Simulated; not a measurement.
Structures of Sr₂NiMoO₆: which is lowest?

Plane-wave DFT with scalar-relativistic PAW potentials, cutoff 420 eV, Γ-centred meshes chosen by cell and gap, Gaussian smearing with energies taken to zero width. Every cell was relaxed (cell and atoms) in a run of its own, within the symmetry of its start. Functional: PBE.

Relaxed structures (starts from databases or built by putting these elements on another compound's sites):
A. I4/m, 10 atoms in the computed cell, a = 5.572 Å, c = 7.986 Å; sites (symmetry × multiplicity) Sr -4.. × 4, Ni 4/m.. × 2, Mo 4/m.. × 2, O 4.. × 4 + m.. × 8; start: database
B. Fm-3m, 10 atoms in the computed cell, a = 7.919 Å; sites (symmetry × multiplicity) Sr -43m × 8, Ni m-3m × 4, Mo m-3m × 4, O 4m.m × 24; start: database

Rank them by energy. Could pressure change the order?

```csv
structure,group,E − E(lowest) (meV/atom),V (Å³/atom),gap on mesh (eV)
A,I4/m,0.0,12.39,0.75
B,Fm-3m,6.7,12.42,0.91
```

A is lowest, 7 meV/atom under B. The two lowest differ in volume by under 3 %, too little for a first-order estimate of what pressure does to that pair (other pairs aren't weighed here); with rigid cells even 3 % in favour of the higher one would need about 3 GPa. Other structures may lie lower than all of these, and vibrations aren't counted.

The cell holds one magnetic atom, so it can only be ferromagnetic; an antiferromagnetic order may lie lower. Magnetic cells started from one order each; another order can shift an energy by tens of meV per atom.

Time and hardware: of two timed runs behind this (PBE cell relaxation; inputs of 10 atoms), the shorter took 51 s of wall time and the longer 12 min, on one thread of Arm Neoverse V2 or Intel Xeon Platinum 8259CL (Skylake/Cascade Lake). Launch command: `dft run input.yaml --threads 1 --pin off --max-ram 2560MiB --backend cpu --events-out ev --progress --plain --runs-dir out`. The hosts were shared with other jobs. The program was a development build.
